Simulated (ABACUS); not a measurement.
Runs of ABACUS 3.10.1 on MnAu. The structure is cubic, space group Pm-3m (No. 221). The conventional cell has a = 3.208 Å, b = 3.208 Å, c = 3.208 Å, α = 90.00°, β = 90.00°, γ = 90.00°. Au (site symmetry m-3m) is surrounded by 8 Mn at 2.78 Å. Around Mn (site symmetry m-3m) lie 8 Au at 2.78 Å. The cell comes from a database or a generator and needn't be the stable form of this composition.

| task | potentials or basis | cell | gap on the mesh (eV) | pressure (GPa) | moment (μB) | V0 of scaled cells (Å³/atom) | B0 (GPa) |
| --- | --- | --- | --- | --- | --- | --- | --- |
| single point | PseudoDojo NC SR 0.4.1 PBE standard, TZDP LCAO (the cutoffs set its grid) | as given | none | (a) | 4.12 | - | - |
| equation of state | PseudoDojo NC SR 0.4.1 PBE standard, TZDP LCAO (the cutoffs set its grid) | as given | - | - | - | 16.75 | 108 |
| equation of state | PseudoDojo NC SR 0.4.1 PBE standard, DZP LCAO (the cutoffs set its grid) | as given | - | - | - | 16.78 | 108 |
| single point | PseudoDojo NC SR 0.4.1 PBE standard, DZP LCAO (the cutoffs set its grid) | as given | none | 1.9 | 4.12 | - | - |
| single point | PseudoDojo NC SR 0.4.1 PBE standard, DZP LCAO (the cutoffs set its grid) | atoms moved at random, drawn with an rms of 0.05 Å | none | 2.2 | 4.12 | - | - |

Alike in all rows: level PBE; spin collinear, ferromagnetic start; k mesh 8 × 8 × 8; cutoff (eV) 1361; smearing fermi-dirac 0.05 eV.

Task: Estimate the missing entries.

Result: (a) 1.7.

Caveats: the atomic orbitals were generated for these runs and aren't a published set; the basis of atomic orbitals isn't converged, which shifts pressures, moduli and gaps.

A k mesh can miss the band edges, and the runs leave out spin-orbit coupling on Au.

A gap of «none» marks a metal or a gap under the smearing width.

Wall time of the runs with 2 atoms in the input: PBE single point (3 runs), 11 to 24 s each; PBE equation of state (2 runs), 75 s to 2 min each. They ran on 4 MPI ranks of AMD EPYC 9B14 (Zen 4). Launch command: `OMP_NUM_THREADS=1 mpirun -np 4 abacus > log`. This isn't a like-for-like benchmark. The hosts were shared with other jobs, which can slow a run.
